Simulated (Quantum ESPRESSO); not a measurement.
# TiRh under changes of volume

One of the cells (15.116 Å³/atom); the others are scaled copies at fixed shape and fractional positions:

```
CELL_PARAMETERS angstrom
3.11520 0.00000 0.00000
0.00000 3.11520 0.00000
0.00000 0.00000 3.11520
ATOMIC_POSITIONS crystal
Rh 0.00000 0.00000 0.00000
Ti 0.50000 0.50000 0.50000
```

The cell comes from a database or a generator and needn't be the stable form of this composition.

```yaml
Program: Quantum ESPRESSO 7.5
Functional: PBE
Potentials_or_basis: SSSP 1.3 efficiency PBE
Cutoff: 816 eV
Density_cutoff: 5987 eV
k_mesh: 9 × 9 × 9
Occupations: fermi-dirac, width 0.05 eV
Spin: no spin polarisation
```

```csv
volume (Å³/atom),energy over the lowest point (meV/atom),pressure (GPa)
14.209,?,?
14.511,10.85,6.8
14.813,1.57,2.5
15.116,0.00,-1.4
15.418,5.42,-4.8
15.720,16.99,-7.9
16.023,34.15,-10.7
```

Task: What does the run at 14.209 Å³/atom give?

Result: Energy over the lowest point 28.77 meV/atom; pressure 11.6 GPa.

Worked out: A Birch-Murnaghan fit of order 3 (a polynomial in V^(-2/3)) to the other rows has its minimum at 15.03 Å³/atom with B0 = V·E''(V) = 189 GPa and B' = 4.6. It gives 28.83 meV/atom at 14.209 Å³/atom, against the run's 28.77, and -dE/dV = 12.0 GPa, against 11.6.

Energies are extrapolated to zero smearing.

Time and hardware: 7 timed runs behind this (PBE single point; inputs of 2 atoms) took 19 to 37 s of wall time each (median 23 s), on one thread of Arm Neoverse V2. Launch command: `OMP_NUM_THREADS=1 pw.x -in pw.in > pw.out`. The hosts were shared, so the times are rough.
